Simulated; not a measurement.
Input and command of a calculation (plane waves; scalar-relativistic PAW potentials unless the input names others):

```yaml
crystal:
  lattice:
    - [1.7738039278, -6.7803428766, 0.0498438904]
    - [1.7738039278, 6.7803428766, 0.0498438904]
    - [0.1005761421, 0.0, 3.5792221395]
  atoms:
    - { symbol: Ti, position: [0.8968189481, 0.1031810519, 0.75] }
    - { symbol: Ti, position: [0.1031810519, 0.8968189481, 0.25] }
    - { symbol: Si, position: [0.5591475244, 0.4408524756, 0.75] }
    - { symbol: Si, position: [0.4408524756, 0.5591475244, 0.25] }
    - { symbol: Si, position: [0.2498281362, 0.7501718638, 0.75] }
    - { symbol: Si, position: [0.7501718638, 0.2498281362, 0.25] }
basis:
  ecutwfc: 420
kpoints:
  mp_grid: { grid: [14, 14, 14] }
hamiltonian:
  xc: pbe
scf:
  occupations: { method: fermi_dirac, width: 0.3 }
  n_extra_bands: 0
  max_iter: 75
output:
  forces: true
  eigenvalues: true
  stress: true
```

```bash
dft run input.yaml --threads 1 --pin off --max-ram 2560MiB --backend cpu --events-out ev --progress --plain --runs-dir out
```

Q: What will the program do with this input?

A: The program refuses it, because of too few bands (scf.n_extra_bands: not typed → 0). Also changed, but not at fault: scf.occupations: {"method": "gaussian", "width": 0.15} → {"method": "fermi_dirac", "width": 0.3}. With the sound run's settings it is accepted.

Abridged log:
```
Error: inconsistent input (scf.n_extra_bands, scf.occupations.method): n_bands = 20 leaves no empty band above the 20 bands per channel that the deck's 40 electrons occupy, and the occupations search for the Fermi level (a smearing at a finite width, or tetrahedra): a level found among occupied bands alone can fill a metal as an insulator; raise scf.n_extra_bands until at least 21 bands are solved (omitted, it auto-derives to 29) (see scf.n_extra_bands in the input reference)
```